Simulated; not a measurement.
# KNaCl₂ (R-3m) under strain

A 4-atom cell of KNaCl₂ (R-3m) from a materials database, relaxed with r2SCAN. The symmetry is R-3m (No. 166, trigonal); conventional cell a = 4.187 Å, c = 20.833 Å, 26.35 Å³ an atom. K has 6 Cl at 3.09 Å; Na has 6 Cl at 2.87 Å; Cl has 3 Na at 2.87 Å and 3 K at 3.09 Å.

The axes x, y and z are those of this cell:
```
K Na Cl
1.0
     2.09329    1.20856    6.94438
    -2.09329    1.20856    6.94438
     0.00000   -2.41712    6.94438
K Na Cl
1 1 2
Cartesian
  0.0000 0.0000 10.4166
  0.0000 0.0000 0.0000
  0.0000 0.0000 15.4314
  0.0000 0.0000 5.4017
```

Unstrained: With PBE the gap is 5.100 eV and direct, at Γ. With r2SCAN the gap is 5.794 eV and direct, at Γ. The HSE06 gap is direct at Γ: 6.438 eV. Meshes: PBE 8×8×8, r2SCAN 8×8×8, HSE06 6×6×6. Strains are changes of length per length. After each strain the atoms were relaxed again with r2SCAN in this cell and within any symmetry left, so distortions that break it or need a larger cell weren't tested; points keep the names that they have in the unstrained zone. Spin-unpolarised throughout; all numbers are computed.

Changes of the least gap in eV (an overlap counts as a negative gap):

| strain | volume change (%) | space group | PBE | r2SCAN | HSE06 | energy rise, r2SCAN (meV/atom) |
| --- | --- | --- | --- | --- | --- | --- |
| uniaxial +4.13 % along x | +4.1 | C2/m | -0.182 | -0.187 | -0.195 | 4.7 |
| uniaxial -4.8 % along y | -4.8 | C2/m | +0.106 | +0.109 | +0.114 | 7.6 |
| isotropic -2.06 % on every length | -6.1 | R-3m | +0.221 | +0.229 | +0.237 | 7.7 |
| biaxial +2.57 % in x and y, z held | +5.2 | R-3m | -0.207 | -0.213 | -0.221 | 5.1 |

Uniaxial +4.13 % along x, other directions held. HSE06: the gap goes from 6.438 to 6.243 eV (-0.195 eV). Stress change with r2SCAN, compression positive: xx -1.31, yy -0.50, zz -0.58, yz -0.13 GPa.

Uniaxial -4.8 % along y, other directions held. HSE06: the gap goes from 6.438 to 6.552 eV (+0.114 eV). Stress change with r2SCAN, compression positive: xx +0.72, yy +2.06, zz +0.98, yz -0.44 GPa.

Isotropic -2.06 % on every length. HSE06: the gap goes from 6.438 to 6.675 eV (+0.237 eV). Stress change with r2SCAN, compression positive: xx +1.60, yy +1.60, zz +1.72 GPa. For HSE06, dE_g/d ln V = -3.8 eV over this step.

Biaxial +2.57 % in x and y, z held. HSE06: the gap goes from 6.438 to 6.217 eV (-0.221 eV). Stress change with r2SCAN, compression positive: xx -1.13, yy -1.13, zz -0.73 GPa.

Wall times with 4 atoms in the input: PBE single point (5 runs), 2.4 to 5.7 s each; r2SCAN single point (5 runs), 6.5 to 15 s each; HSE06 single point (5 runs), 2 to 2.7 min each. They ran on 4 threads of Arm Neoverse V1. Launch command: `dft run input.yaml --threads 4 --pin off --max-ram 4608MiB --backend cpu --events-out ev --progress --plain --runs-dir out`. The times give a sense of scale, and aren't a controlled comparison. The hosts were shared, and the program was a development build.
